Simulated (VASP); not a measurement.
# Intermetallic compounds: density of states

PBE, VASP 6.6.1.

| System | Space group | States at the Fermi level (1/eV/atom) |
|---|---|---|
| ScAl₃ | Pm-3m | 0.322 |
| Al₂Pt | Fm-3m | 0.402 |
| TiPt₃ | Pm-3m | 0.241 |
| FePt | P4/mmm | 0.653 |
| Al₂Au | Fm-3m | 0.307 |
| CuAu | P4/mmm | 0.306 |

Limits: for Al₂Pt, TiPt₃, FePt, Al₂Au, CuAu: spin-orbit coupling is off, though it shifts bands of the heavy elements by a tenth of an eV or more.

## Input for CuAu (P4/mmm)

INCAR.step1:
```
GGA = PE
ISMEAR = 1
SIGMA = 0.1
LWAVE = False
LCHARG = True
NBANDS = 27
PREC = Accurate
LASPH = True
LREAL = False
ALGO = Normal
EDIFF = 1E-6
NELM = 120
GGA_COMPAT = False
ENCUT = 470
LMAXMIX = 4
```

INCAR.step2, as INCAR.step1 but for:
```
- ISMEAR = 1
- SIGMA = 0.1
- LCHARG = True
+ ISMEAR = -5
+ LCHARG = False
+ NEDOS = 4001
+ LORBIT = 11
+ EMIN = -8.2268
+ EMAX = 16.7732
+ ICHARG = 11
```

KPOINTS.step1:
```
k-points
0
Gamma
  11 11 8
```

KPOINTS.step2:
```
Automatic mesh
0
Gamma
  28 28 22
  0 0 0
```

POSCAR:
```
CuAu
1.0
    2.8107494552      0.0000000000      0.0000000000
    0.0000000000      2.8107494552      0.0000000000
    0.0000000000      0.0000000000      3.6850000000
Au Cu
1 1
Direct
    0.0000000000      0.0000000000      0.0000000000
    0.5000000000      0.5000000000      0.5000000000
```

Commands (each step's output is kept before the next begins):
```
cat potpaw_PBE.64/Au/POTCAR potpaw_PBE.64/Cu/POTCAR > POTCAR
cp INCAR.step1 INCAR
cp KPOINTS.step1 KPOINTS
mpirun -np 1 vasp_std > vasp.out
cp INCAR.step2 INCAR
cp KPOINTS.step2 KPOINTS
mpirun -np 1 vasp_std > vasp.out
```

Run times: 6 timed runs behind this (inputs of 2 to 4 atoms) took 76 s to 12 min of wall time each (median 2.9 min), on 1 to 4 MPI ranks of various AMD EPYC and Intel Xeon processors. The hosts were shared with other jobs, which can slow a run.
